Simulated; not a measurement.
Take a crystal in which Ge has been replaced by Sn on all its sites, with the cell rescaled by a rough guess (in some cases also distorted within its space group) and nothing relaxed:

```yaml
crystal:
  lattice:
    - [2.02764, -5.79635, 0.00000]
    - [2.02764, 5.79635, 0.00000]
    - [0.00000, 0.00000, 4.04849]
  atoms:
    - { symbol: Sn, position: [0.86170, 0.13830, 0.25000] }
    - { symbol: Sn, position: [0.13830, 0.86170, 0.75000] }
    - { symbol: S, position: [0.64910, 0.35090, 0.25000] }
    - { symbol: S, position: [0.35090, 0.64910, 0.75000] }
```

The calculation used DFT PBE, scalar-relativistic, plane waves, PAW.

Cutoff 420 eV; k points 8×8×8 on the computed 4-atom cell (Γ-centred); Gaussian smearing, width 0.02 eV; no spin polarisation.

Problem. What pressure does the cell carry?

Solution. The pressure is 5.8 GPa (positive in compression), so the cell would expand.

Problem. Is it a metal on this mesh?

Solution. No: the gap is 0.57 eV, the least direct gap 0.91 eV.

Problem. What is its energy against the elements in their standard states?

Solution. -0.390 eV/atom at this unrelaxed geometry, with the elements in the same functional.

This form isn't the usual stable structure of the compound.

Timing: 3 timed runs behind this (inputs of 2 to 32 atoms) needed 6.6 to 25 s of wall time each, on 1 to 10 threads of Intel Xeon Platinum 8259CL (Skylake/Cascade Lake), where recorded. Among them: PBE single point, 16 s on one thread. Some hosts were shared, so the times are rough. The program was a development build.
